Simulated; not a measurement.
# CdSO4: a relaxation, part 4 of 4

Aim: relax the cell and atoms of CdSO4.

DFT LDA, scalar-relativistic, plane waves, PAW. Earlier steps stand in the parts before.

**5. Changed: chi_scale 0.3**

The input, input.yaml:

```yaml
crystal:
  lattice:
    - [6.464213547, 0.0, 0.0]
    - [0.0, 4.6213767366, 0.0]
    - [0.0, 0.0, 4.6573653923]
  atoms:
    - { symbol: Cd, position: [0.0, 0.1390241079, 0.2505913879] }
    - { symbol: Cd, position: [0.5, 0.8609758921, 0.7505913879] }
    - { symbol: S, position: [0.0, 0.6614819734, 0.7312099999] }
    - { symbol: S, position: [0.5, 0.3385180266, 0.2312099999] }
    - { symbol: O, position: [0.0, 0.3484050496, 0.6733695422] }
    - { symbol: O, position: [0.5, 0.6515949504, 0.1733695422] }
    - { symbol: O, position: [0.0, 0.6973311696, 0.0462466159] }
    - { symbol: O, position: [0.5, 0.3026688304, 0.5462466159] }
    - { symbol: O, position: [0.1820189945, 0.8040140634, 0.5970912271] }
    - { symbol: O, position: [0.8179810055, 0.8040140634, 0.5970912271] }
    - { symbol: O, position: [0.6820189945, 0.1959859366, 0.0970912271] }
    - { symbol: O, position: [0.3179810055, 0.1959859366, 0.0970912271] }
basis:
  ecutwfc: 420
kpoints:
  mp_grid: { grid: [4, 6, 6] }
hamiltonian:
  xc: lda
scf:
  occupations: { method: gaussian, width: 0.02 }
  initial_density: { chi_scale: 0.3 }
output:
  forces: true
  eigenvalues: true
  stress: true
```

Run with:

```console
> dft run input.yaml --threads 2 --pin off --max-ram 5120MiB --backend cpu --events-out ev --progress --plain --runs-dir out
```

The program printed (excerpt; [...] marks lines left out):

```text
Warning: RAYON_NUM_THREADS=2 ignored (pool sized by the plan → 2); use --threads N
[...]
Pseudopotentials: kind: paw
Pseudopotential: Cd, paw, valence charge 20, recommended cutoff 420 eV (normal), Cd.paw
Pseudopotential: S, paw, valence charge 6, recommended cutoff 420 eV (normal), S.paw
Pseudopotential: O, paw, valence charge 6, recommended cutoff 420 eV (normal), O.paw
Functional definition: SPW92
[...]
Crystal: 12 atoms, lattice volume = 139.132 Å³
[...]
  atom   5  O      0.00000000     0.00190339     0.00094413
  atom   6  O      0.00000000    -0.00190339     0.00094413
  atom   7  O      0.00000000     0.00010374    -0.00060603
  atom   8  O      0.00000000    -0.00010374    -0.00060603
[...]
--- Stress (GPa, compression-positive) ---
       -0.008079       0.000000       0.000000
        0.000000      -0.009073       0.000000
        0.000000       0.000000      -0.002588
  P = ⅓ Tr σ = -0.0066 GPa (-0.066 kbar)
--- Band table (eV; the first three rows and the last of 48) ---
[...]
```

It took 29 s on 2 threads of Arm Neoverse V2, shared host; peak memory 0.53 GiB.

```tsv
run	ending	energy change	pressure (GPa)	gap (eV)	force (eV/Å)	cycles	time
step 4	converged	0	0.0	3.49	0.00	-	3.2 min
variant	converged	0.0 meV/atom	0.0	3.49	0.00	11	29 s
```

Same state: the changed start leaves the energy within 0.5 meV/atom.

**6. Outcome**

The summary covers parts 1 to 4. Changes of volume or cell count from the first structure of part 1.

| quantity | value |
| --- | --- |
| relaxed cell | a = 6.464 Å, b = 4.621 Å, c = 4.657 Å, α = 90.00°, β = 90.00°, γ = 90.00° |
| space group (0.01 Å) | Pmn2_1 (No. 31) |
| volume | 11.59 Å³/atom |
| formation energy (elements from runs with the same settings, not shown) | -1.67 eV/atom |
| gap on the mesh | 3.49 eV |
| step 5, run with chi_scale 0.3 (against step 4) | 0.0 meV/atom |

**Reading.** The relaxed volume is 4.3 % smaller than at the start. LDA usually gives cells that are too small.
